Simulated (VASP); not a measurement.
The system is Mo2N.

```
CELL_PARAMETERS angstrom
1.44078 0.83184 5.00210
-1.44078 0.83184 5.00210
0.00000 -1.66367 5.00210
ATOMIC_POSITIONS crystal
Mo 0.75711 0.75711 0.75711
Mo 0.24289 0.24289 0.24289
N 0.00000 0.00000 0.00000
```

The cell comes from a database or a generator and needn't be the stable form of this composition.

- Program: VASP 6.6.1
- Task: relaxation of cell and atoms
- Functional: PBEsol
- Potentials or basis: VASP PAW PBE potentials, release 64 (Mo_sv, N)
- Cutoff: 600 eV
- k mesh: 8 × 8 × 8
- Occupations: fermi-dirac, width 0.05 eV
- Spin: spin-orbit coupling, no magnetisation

At the start: pressure -6.5 GPa; volume 11.99 Å³/atom.

Problem. Where does the relaxation end?

Solution. Over 6 steps the energy falls by 6.0 meV/atom and the volume is 11.76 Å³/atom (-2.0 %); space group R-3m (No. 166, to 0.05 Å).

Step by step:
```tsv
step	energy change (eV)	largest force (eV/Å)	pressure (GPa)	volume (Å³)
1	0.0000	0.2246	-6.54	35.97
2	0.0948	0.5629	20.37	33.48
3	-0.0169	0.0325	0.17	35.25
4	-0.0169	0.0291	0.25	35.24
5	-0.0169	0.0248	0.39	35.22
6	-0.0181	0.0069	0.14	35.27
```

Final structure:
```cif
data_structure
_symmetry_space_group_name_H-M 'P 1'
_symmetry_Int_Tables_number 1
_cell_length_a 5.2044
_cell_length_b 5.2044
_cell_length_c 5.2044
_cell_angle_alpha 32.047
_cell_angle_beta 32.047
_cell_angle_gamma 32.047
_cell_volume 35.27
loop_
_atom_site_label
_atom_site_type_symbol
_atom_site_fract_x
_atom_site_fract_y
_atom_site_fract_z
_atom_site_occupancy
Mo1 Mo 0.75682 0.75682 0.75682 1
Mo2 Mo 0.24318 0.24318 0.24318 1
N1 N 0.00000 0.00000 0.00000 1
```

Caveat: the PAW data sets were made with another functional, which shifts forces and pressure a little.

The PBEsol cell relaxation with spin-orbit coupling behind this (3 atoms in its input) took 34 min on one MPI rank of Intel Xeon 6975P-C (Granite Rapids). Command: `mpirun -np 1 vasp_ncl > vasp.out`. The host was shared with other jobs, which can slow a run.
